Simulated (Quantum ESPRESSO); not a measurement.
# TiRh (P4/mmm) in Quantum ESPRESSO: further runs

Runs on TiRh. Level: PBEsol. Tasks: single point, equation of state.

Everything below comes from runs of Quantum ESPRESSO 7.5. Logs are shortened: lines on timing, memory, paths and dates and some standing lists are left out, and cuts for length are marked.

## Step 1: The structure

Symmetry: P4/mmm, No. 123, tetragonal system. The conventional cell has a = 2.988 Å, b = 2.988 Å, c = 3.350 Å, α = 90.00°, β = 90.00°, γ = 90.00°. Around Rh (site symmetry 4/mmm) lie 8 Ti at 2.70 Å and 4 Rh at 2.99 Å. Around Ti (site symmetry 4/mmm) lie 8 Rh at 2.70 Å and 4 Ti at 2.99 Å.

## Step 2: Single point, PBEsol, 14.06 Å³/atom

Input file pw.in:

```
&CONTROL
  calculation = 'scf'
  prefix = 'pwscf'
  outdir = './tmp'
  pseudo_dir = './pseudo'
  tstress = .true.
  disk_io = 'nowf'
/
&SYSTEM
  ibrav = 0
  nat = 2
  ntyp = 2
  ecutwfc = 45
  ecutrho = 360
  nbnd = 21
  occupations = 'smearing'
  smearing = 'fd'
  degauss = 0.00367493
/
&ELECTRONS
  conv_thr = 4d-10
  electron_maxstep = 120
  mixing_beta = 0.5
/
ATOMIC_SPECIES
Rh   102.9055 rh_pbesol_v1.4.uspp.F.UPF
Ti    47.8670 ti_pbesol_v1.4.uspp.F.UPF
CELL_PARAMETERS angstrom
   2.9270032928    0.0000000000    0.0000000000
   0.0000000000    2.9270032928    0.0000000000
   0.0000000000    0.0000000000    3.2816134642
ATOMIC_POSITIONS crystal
Rh     0.0000000000    0.0000000000    0.0000000000
Ti     0.5000000000    0.5000000000    0.5000000000
K_POINTS automatic
9 9 8 0 0 0
```

Potentials or basis: GBRV 1.5 PBEsol.

Command:

```bash
$ OMP_NUM_THREADS=1 mpirun -n 2 pw.x -nk 2 -in pw.in > pw.out
```

pw.out:

```text
This program is part of the open-source Quantum ESPRESSO suite
     for quantum simulation of materials; please cite
         "P. Giannozzi et al., J. Phys.:Condens. Matter 21 395502 (2009);
         "P. Giannozzi et al., J. Phys.:Condens. Matter 29 465901 (2017);
         "P. Giannozzi et al., J. Chem. Phys. 152 154105 (2020);
     in publications or presentations arising from this work. More details at

     Message from routine setup:
     using ibrav=0 with symmetry is DISCOURAGED, use correct ibrav instead

     K-points division:     npool     =       2
     Subspace diagonalization in iterative solution of the eigenvalue problem:
     a serial algorithm will be used

     G-vector sticks info
     --------------------
     sticks:   dense  smooth     PW     G-vecs:    dense   smooth      PW
     Sum         877     437    137                21849     7751    1391

     Using Slab Decomposition

     bravais-lattice index     =            0
     lattice parameter (alat)  =       5.5312  a.u.
     unit-cell volume          =     189.7276 (a.u.)^3
     number of atoms/cell      =            2
     number of atomic types    =            2
     number of electrons       =        27.00
     number of Kohn-Sham states=           21
     kinetic-energy cutoff     =      45.0000  Ry
     charge density cutoff     =     360.0000  Ry
     scf convergence threshold =      4.0E-10
     mixing beta               =       0.5000
     number of iterations used =            8  plain     mixing
     Exchange-correlation= SLA  PW   PSX  PSC
                           (   1   4  10   8   0   0   0)

     celldm(1)=   5.531235  celldm(2)=   0.000000  celldm(3)=   0.000000
     celldm(4)=   0.000000  celldm(5)=   0.000000  celldm(6)=   0.000000

     crystal axes: (cart. coord. in units of alat)
               a(1) = (   1.000000   0.000000   0.000000 )
               a(2) = (   0.000000   1.000000   0.000000 )
               a(3) = (   0.000000   0.000000   1.121151 )

     reciprocal axes: (cart. coord. in units 2 pi/alat)
               b(1) = (  1.000000  0.000000  0.000000 )
               b(2) = (  0.000000  1.000000  0.000000 )
               b(3) = (  0.000000  0.000000  0.891940 )

     PseudoPot. # 1 for Rh read from file:
     rh_pbesol_v1.4.uspp.F.UPF
     Pseudo is Ultrasoft + core correction, Zval = 15.0
     Generated by new atomic code, or converted to UPF format
     Using radial grid of  969 points,  7 beta functions with:
                l(1) =   0
                l(2) =   0
                l(3) =   1
                l(4) =   1
                l(5) =   2
                l(6) =   2
                l(7) =   2
     Q(r) pseudized with  8 coefficients,  rinner =    1.200   1.200   1.200
                                                       1.200   1.200

     PseudoPot. # 2 for Ti read from file:
     ti_pbesol_v1.4.uspp.F.UPF
     Pseudo is Ultrasoft + core correction, Zval = 12.0
     Generated by new atomic code, or converted to UPF format
     Using radial grid of  851 points,  6 beta functions with:
                l(1) =   0
                l(2) =   0
                l(3) =   1
                l(4) =   1
                l(5) =   2
                l(6) =   2
     Q(r) pseudized with  6 coefficients,  rinner =    1.000   1.000   1.000
                                                       1.000   1.000

     atomic species   valence    mass     pseudopotential
     Rh               15.00   102.90550     Rh( 1.00)
     Ti               12.00    47.86700     Ti( 1.00)

     16 Sym. Ops., with inversion, found

   Cartesian axes

     site n.     atom                  positions (alat units)
         1        Rh     tau(   1) = (   0.0000000   0.0000000   0.0000000  )
         2        Ti     tau(   2) = (   0.5000000   0.5000000   0.5605756  )

     number of k points=    75  Fermi-Dirac smearing, width (Ry)=  0.0037
                       cart. coord. in units 2pi/alat
        k(    1) = (   0.0000000   0.0000000   0.0000000), wk =   0.0030864
        k(    2) = (   0.0000000   0.0000000   0.1114925), wk =   0.0061728
        k(    3) = (   0.0000000   0.0000000   0.2229851), wk =   0.0061728
        k(    4) = (   0.0000000   0.0000000   0.3344776), wk =   0.0061728
        k(    5) = (   0.0000000   0.0000000  -0.4459701), wk =   0.0030864
        k(    6) = (   0.0000000   0.1111111   0.0000000), wk =   0.0123457
[... 67 lines left out ...]
        k(   74) = (   0.4444444   0.4444444   0.3344776), wk =   0.0246914
        k(   75) = (   0.4444444   0.4444444  -0.4459701), wk =   0.0123457

     Dense  grid:    21849 G-vectors     FFT dimensions: (  36,  36,  40)

     Smooth grid:     7751 G-vectors     FFT dimensions: (  24,  24,  27)

     Check: negative core charge=   -0.000007

     Initial potential from superposition of free atoms

     starting charge      25.4999, renormalised to      27.0000

     negative rho (up, down):  5.603E-02 0.000E+00
     Starting wfcs are   22 randomized atomic wfcs

     Self-consistent Calculation

     iteration #  1     ecut=    45.00 Ry     beta= 0.50
     Davidson diagonalization with overlap
     ethr =  1.00E-02,  avg # of iterations =  2.7

     negative rho (up, down):  6.064E-02 0.000E+00

     total energy              =    -286.17688491 Ry
     estimated scf accuracy    <       7.58977305 Ry

     iteration #  2     ecut=    45.00 Ry     beta= 0.50
     Davidson diagonalization with overlap
     ethr =  1.00E-02,  avg # of iterations =  2.5

     negative rho (up, down):  5.910E-02 0.000E+00

     total energy              =    -290.11285729 Ry
     estimated scf accuracy    <      12.42778329 Ry

     iteration #  3     ecut=    45.00 Ry     beta= 0.50
     Davidson diagonalization with overlap
     ethr =  1.00E-02,  avg # of iterations =  2.0

     negative rho (up, down):  5.823E-02 0.000E+00

     total energy              =    -290.55703098 Ry
     estimated scf accuracy    <       2.40225047 Ry

     iteration #  4     ecut=    45.00 Ry     beta= 0.50
     Davidson diagonalization with overlap
     ethr =  8.90E-03,  avg # of iterations =  1.0

     negative rho (up, down):  5.658E-02 0.000E+00

     total energy              =    -290.28015405 Ry
     estimated scf accuracy    <       1.14168283 Ry

[... 50 lines left out ...]

     total energy              =    -290.41597400 Ry
     estimated scf accuracy    <       0.00000371 Ry

     iteration # 11     ecut=    45.00 Ry     beta= 0.50
     Davidson diagonalization with overlap
     ethr =  1.37E-08,  avg # of iterations =  1.4

     negative rho (up, down):  5.591E-02 0.000E+00

     total energy              =    -290.41597423 Ry
     estimated scf accuracy    <       0.00000026 Ry

     iteration # 12     ecut=    45.00 Ry     beta= 0.50
     Davidson diagonalization with overlap
     ethr =  9.50E-10,  avg # of iterations =  1.6

     negative rho (up, down):  5.591E-02 0.000E+00

     total energy              =    -290.41597422 Ry
     estimated scf accuracy    <       0.00000011 Ry

     iteration # 13     ecut=    45.00 Ry     beta= 0.50
     Davidson diagonalization with overlap
     ethr =  3.92E-10,  avg # of iterations =  1.0

     negative rho (up, down):  5.592E-02 0.000E+00

     total energy              =    -290.41597423 Ry
     estimated scf accuracy    <          4.0E-10 Ry

     iteration # 14     ecut=    45.00 Ry     beta= 0.50
     Davidson diagonalization with overlap
     ethr =  1.48E-12,  avg # of iterations =  3.9

     negative rho (up, down):  5.592E-02 0.000E+00

     End of self-consistent calculation

          k = 0.0000 0.0000 0.0000 (   969 PWs)   bands (ev):

   -37.8449 -27.5909 -27.5538 -27.5538 -14.1444 -14.0260 -14.0260  11.5133
    13.6079  13.7357  16.6437  16.6437  17.3828  19.6032  20.5994  22.0283
    22.1522  22.1522  26.1193  29.6112  29.6112

          k = 0.0000 0.0000 0.1115 (   965 PWs)   bands (ev):

   -37.8443 -27.5955 -27.5529 -27.5529 -14.1668 -14.0268 -14.0268  11.7880
    13.7819  13.8477  16.6640  16.6640  17.4403  19.3764  20.5548  21.7819
    21.7819  21.9323  25.1779  30.3031  30.3031

          k = 0.0000 0.0000 0.2230 (   953 PWs)   bands (ev):

   -37.8428 -27.6065 -27.5507 -27.5507 -14.2204 -14.0287 -14.0287  12.5419
    14.1545  14.2465  16.7257  16.7257  17.5889  18.8027  20.3112  21.0165
    21.0165  21.6917  23.3589  32.0239  32.0239

          k = 0.0000 0.0000 0.3345 (   957 PWs)   bands (ev):

   -37.8414 -27.6175 -27.5486 -27.5486 -14.2737 -14.0306 -14.0306  13.4820
    14.5418  14.8582  16.8113  16.8113  17.7550  18.1620  19.5388  20.3509
    20.3509  21.4351  22.0701  34.2327  34.2327

          k = 0.0000 0.0000-0.4460 (   982 PWs)   bands (ev):

   -37.8408 -27.6221 -27.5477 -27.5477 -14.2956 -14.0314 -14.0314  13.9381
    14.7433  15.2678  16.8565  16.8565  17.8303  17.8590  18.8567  20.0900
    20.0900  21.3226  21.7356  36.0524  36.0524

          k = 0.0000 0.1111 0.0000 (   964 PWs)   bands (ev):

   -37.8408 -27.5884 -27.5725 -27.5518 -14.1431 -14.0707 -14.0238  11.7914
    13.7547  13.9196  16.5604  16.7228  17.2909  19.6373  20.5007  21.5125
    21.6869  22.0312  27.0645  28.5580  30.2899

          k = 0.0000 0.1111 0.1115 (   961 PWs)   bands (ev):

   -37.8400 -27.5937 -27.5716 -27.5509 -14.1648 -14.0701 -14.0243  12.0521
    13.9144  14.0376  16.5586  16.6741  17.3793  19.4671  20.4610  21.1704
    21.3023  22.1018  26.0156  29.2238  30.8666

          k = 0.0000 0.1111 0.2230 (   960 PWs)   bands (ev):

   -37.8382 -27.6058 -27.5702 -27.5489 -14.2158 -14.0696 -14.0254  12.7610
    14.2555  14.4365  16.5635  16.6314  17.4961  19.0313  20.1021  20.6689
    20.7836  21.9417  24.0397  30.7476  32.3932

          k = 0.0000 0.1111 0.3345 (   962 PWs)   bands (ev):

   -37.8363 -27.6176 -27.5691 -27.5468 -14.2659 -14.0695 -14.0266  13.6358
    14.6316  14.9409  16.6405  16.6715  17.4767  18.5606  19.2567  20.4794
    20.5383  21.6229  22.4058  32.4988  34.4733

          k = 0.0000 0.1111-0.4460 (   968 PWs)   bands (ev):

   -37.8355 -27.6224 -27.5687 -27.5459 -14.2864 -14.0696 -14.0271  14.0696
    14.8783  15.1007  16.7219  16.8289  17.4124  18.3770  18.6297  20.3974
    20.5262  21.4377  21.8191  33.7306  34.4434

          k = 0.0000 0.2222 0.0000 (   968 PWs)   bands (ev):

   -37.8304 -27.6195 -27.5821 -27.5467 -14.1828 -14.1399 -14.0182  12.5595
    14.1185  14.4612  16.3609  16.9397  17.0674  19.4338  20.4356  20.5057
    20.9720  21.7087  26.4529  29.0471  31.9999

          k = 0.0000 0.2222 0.1115 (   969 PWs)   bands (ev):

   -37.8292 -27.6202 -27.5878 -27.5459 -14.1840 -14.1543 -14.0179  12.7649
    14.2306  14.5983  16.3337  16.6630  17.2574  19.4534  20.1674  20.4554
    20.7247  21.9687  26.5734  28.2083  32.3685
[... 333 lines left out ...]
   -37.7731 -27.7031 -27.6630 -27.5826 -14.3348 -14.2541 -14.1589  14.3280
    15.0534  15.0924  15.4213  16.8303  18.0475  19.5959  19.8234  21.0318
    21.9786  23.9339  25.4063  29.6413  30.0297

          k = 0.3333 0.4444 0.3345 (   970 PWs)   bands (ev):

   -37.7692 -27.7016 -27.6601 -27.6001 -14.3356 -14.2576 -14.1990  14.6274
    15.0639  15.2382  16.4210  16.4941  17.7397  18.9732  19.4907  21.2528
    21.9541  25.1965  26.5514  28.1861  29.8309

          k = 0.3333 0.4444-0.4460 (   960 PWs)   bands (ev):

   -37.7676 -27.7010 -27.6589 -27.6074 -14.3360 -14.2587 -14.2159  14.8187
    14.9577  15.3166  16.2271  17.5179  17.6624  18.1712  19.3935  21.3501
    21.9457  26.2023  26.3047  28.0357  29.0869

          k = 0.4444 0.4444 0.0000 (   984 PWs)   bands (ev):

   -37.7691 -27.7052 -27.7043 -27.5540 -14.3191 -14.3160 -14.0929  13.5659
    13.9819  14.8348  14.8914  18.4091  19.6923  20.6023  20.8405  21.3027
    22.2078  22.3930  22.6826  29.1887  30.5213

          k = 0.4444 0.4444 0.1115 (   988 PWs)   bands (ev):

   -37.7676 -27.7037 -27.7031 -27.5611 -14.3213 -14.3188 -14.1109  13.7237
    14.2595  14.8659  14.9183  18.3410  19.3491  20.0696  20.1990  21.3499
    22.2168  23.1921  23.7802  29.1110  30.4662

          k = 0.4444 0.4444 0.2230 (   977 PWs)   bands (ev):

   -37.7640 -27.7001 -27.7001 -27.5781 -14.3263 -14.3255 -14.1540  14.1180
    14.9307  14.9620  15.1217  18.0519  18.4397  19.4412  19.6133  21.4720
    22.2009  24.7924  25.4742  28.9293  30.3145

          k = 0.4444 0.4444 0.3345 (   965 PWs)   bands (ev):

   -37.7604 -27.6970 -27.6966 -27.5951 -14.3322 -14.3313 -14.1970  14.5447
    15.0770  15.1035  16.2297  17.5675  17.7065  18.9290  19.1344  21.6016
    22.2108  26.3703  27.3093  28.7012  29.1447

          k = 0.4444 0.4444-0.4460 (   966 PWs)   bands (ev):

   -37.7589 -27.6957 -27.6951 -27.6021 -14.3350 -14.3334 -14.2147  14.7519
    15.1075  15.1845  17.1437  17.3233  17.4327  18.2123  19.0707  21.6580
    22.2163  27.5014  27.8966  28.8905  29.2788

     the Fermi energy is    19.2665 ev

!    total energy              =    -290.41597423 Ry
     estimated scf accuracy    <          6.3E-12 Ry
     smearing contrib. (-TS)   =      -0.00144277 Ry
     internal energy E=F+TS    =    -290.41453145 Ry

     The total energy is F=E-TS. E is the sum of the following terms:
     one-electron contribution =     -57.59516057 Ry
     hartree contribution      =      47.36346670 Ry
     xc contribution           =     -47.78465156 Ry
     ewald contribution        =    -232.39818603 Ry

     convergence has been achieved in  14 iterations

     Computing stress (Cartesian axis) and pressure

     negative rho (up, down):  5.592E-02 0.000E+00
          total   stress  (Ry/bohr**3)                   (kbar)     P=       61.21
   0.00034017   0.00000000   0.00000000           50.04        0.00        0.00
   0.00000000   0.00034017   0.00000000            0.00       50.04        0.00
   0.00000000   0.00000000   0.00056800            0.00        0.00       83.56

=------------------------------------------------------------------------------=
   JOB DONE.
=------------------------------------------------------------------------------=
```

Run time: 15 s. Hardware: 2 MPI ranks of Intel Xeon Platinum 8488C (Sapphire Rapids), shared host; peak memory 0.3 GiB.

What came out:

* Free energy: -3951.3106 eV
* Pressure: 6.1 GPa
* Band gap on the k mesh: none (metal or under the smearing width)

## Step 3: Single point, PBEsol, 14.36 Å³/atom

Changes to pw.in since step 2:

```diff
@@ -28,5 +28,5 @@
 CELL_PARAMETERS angstrom
-   2.9270032928    0.0000000000    0.0000000000
-   0.0000000000    2.9270032928    0.0000000000
-   0.0000000000    0.0000000000    3.2816134642
+   2.9476166712    0.0000000000    0.0000000000
+   0.0000000000    2.9476166712    0.0000000000
+   0.0000000000    0.0000000000    3.3047241796
 ATOMIC_POSITIONS crystal
```

Potentials or basis: GBRV 1.5 PBEsol.

Command:

```bash
$ OMP_NUM_THREADS=1 mpirun -n 2 pw.x -nk 2 -in pw.in > pw.out
```

Wall time 15 s (2 MPI ranks of Intel Xeon Platinum 8488C (Sapphire Rapids), shared host); peak memory 0.3 GiB.

Results (log left out):

```yaml
Free_energy: -3951.3245 eV
Pressure: 1.4 GPa
Band_gap_on_the_k_mesh: none (metal or under the smearing width)
```

## Step 4: Single point, PBEsol, 14.66 Å³/atom

Changes to pw.in since step 3:

```diff
@@ -28,5 +28,5 @@
 CELL_PARAMETERS angstrom
-   2.9476166712    0.0000000000    0.0000000000
-   0.0000000000    2.9476166712    0.0000000000
-   0.0000000000    0.0000000000    3.3047241796
+   2.9679457045    0.0000000000    0.0000000000
+   0.0000000000    2.9679457045    0.0000000000
+   0.0000000000    0.0000000000    3.3275161011
 ATOMIC_POSITIONS crystal
```

Command:

```bash
$ OMP_NUM_THREADS=1 mpirun -n 2 pw.x -nk 2 -in pw.in > pw.out
```

Wall time 15 s (2 MPI ranks of Intel Xeon Platinum 8488C (Sapphire Rapids), shared host); peak memory 0.32 GiB.

It converged, with:

```
Free energy            : -3951.3216 eV
Pressure               : -2.9 GPa
Band gap on the k mesh : none (metal or under the smearing width)
```

## Step 5: Single point, PBEsol, 14.95 Å³/atom

Changes to pw.in since step 4:

```diff
@@ -28,5 +28,5 @@
 CELL_PARAMETERS angstrom
-   2.9679457045    0.0000000000    0.0000000000
-   0.0000000000    2.9679457045    0.0000000000
-   0.0000000000    0.0000000000    3.3275161011
+   2.9880000000    0.0000000000    0.0000000000
+   0.0000000000    2.9880000000    0.0000000000
+   0.0000000000    0.0000000000    3.3500000000
 ATOMIC_POSITIONS crystal
```

Command:

```bash
$ OMP_NUM_THREADS=1 mpirun -n 2 pw.x -nk 2 -in pw.in > pw.out
```

Run time: 13 s. Hardware: 2 MPI ranks of Intel Xeon Platinum 8488C (Sapphire Rapids), shared host; peak memory 0.32 GiB.

It converged, with:

```yaml
Free_energy: -3951.3037 eV
Pressure: -6.7 GPa
Band_gap_on_the_k_mesh: none (metal or under the smearing width)
```

## Step 6: Single point, PBEsol, 15.25 Å³/atom

Changes to pw.in since step 5:

```diff
@@ -28,5 +28,5 @@
 CELL_PARAMETERS angstrom
-   2.9880000000    0.0000000000    0.0000000000
-   0.0000000000    2.9880000000    0.0000000000
-   0.0000000000    0.0000000000    3.3500000000
+   3.0077886562    0.0000000000    0.0000000000
+   0.0000000000    3.0077886562    0.0000000000
+   0.0000000000    0.0000000000    3.3721860770
 ATOMIC_POSITIONS crystal
```

Potentials or basis: GBRV 1.5 PBEsol.

Command:

```bash
$ OMP_NUM_THREADS=1 mpirun -n 2 pw.x -nk 2 -in pw.in > pw.out
```

It took 14 s on 2 MPI ranks of Intel Xeon Platinum 8488C (Sapphire Rapids), shared host; peak memory 0.32 GiB.

Results (log left out):

* Free energy: -3951.2723 eV
* Pressure: -10.1 GPa
* Band gap on the k mesh: none (metal or under the smearing width)

## Step 7: Single point, PBEsol, 15.55 Å³/atom

Changes to pw.in since step 6:

```diff
@@ -28,5 +28,5 @@
 CELL_PARAMETERS angstrom
-   3.0077886562    0.0000000000    0.0000000000
-   0.0000000000    3.0077886562    0.0000000000
-   0.0000000000    0.0000000000    3.3721860770
+   3.0273202986    0.0000000000    0.0000000000
+   0.0000000000    3.0273202986    0.0000000000
+   0.0000000000    0.0000000000    3.3940840028
 ATOMIC_POSITIONS crystal
```

Command:

```bash
$ OMP_NUM_THREADS=1 mpirun -n 2 pw.x -nk 2 -in pw.in > pw.out
```

It took 15 s on 2 MPI ranks of Intel Xeon Platinum 8488C (Sapphire Rapids), shared host; peak memory 0.32 GiB.

It converged, with:

```
Free energy            : -3951.2289 eV
Pressure               : -13.1 GPa
Band gap on the k mesh : none (metal or under the smearing width)
```

## Step 8: Single point, PBEsol, 15.85 Å³/atom

Changes to pw.in since step 7:

```diff
@@ -28,5 +28,5 @@
 CELL_PARAMETERS angstrom
-   3.0273202986    0.0000000000    0.0000000000
-   0.0000000000    3.0273202986    0.0000000000
-   0.0000000000    0.0000000000    3.3940840028
+   3.0466031134    0.0000000000    0.0000000000
+   0.0000000000    3.0466031134    0.0000000000
+   0.0000000000    0.0000000000    3.4157029551
 ATOMIC_POSITIONS crystal
```

Command:

```bash
$ OMP_NUM_THREADS=1 mpirun -n 2 pw.x -nk 2 -in pw.in > pw.out
```

It took 17 s on 2 MPI ranks of Intel Xeon Platinum 8488C (Sapphire Rapids), shared host; peak memory 0.26 GiB.

The run converged. Its results:

```yaml
Free_energy: -3951.1748 eV
Pressure: -15.8 GPa
Band_gap_on_the_k_mesh: none (metal or under the smearing width)
```

## Step 9: Equation of state, PBEsol

Potentials or basis: GBRV 1.5 PBEsol.

This step only gathers the single runs of the series.

What came out:

```yaml
Equilibrium_volume: 14.45 Å³/atom
Bulk_modulus_at_fixed_shape_and_positions: 210 GPa
Pressure_derivative_of_the_bulk_modulus: 4.5
```

Energy against volume, from the lowest point:
| volume (Å³/atom) | energy (meV/atom) |
| --- | --- |
| 14.057 | 6.96 |
| 14.356 | 0.00 |
| 14.656 | 1.45 |
| 14.955 | 10.42 |
| 15.254 | 26.11 |
| 15.553 | 47.80 |
| 15.852 | 74.85 |

Caveat: the cell was scaled at fixed shape and fractional positions, which overstates the stiffness of a crystal with free parameters, most of all of layers and chains.
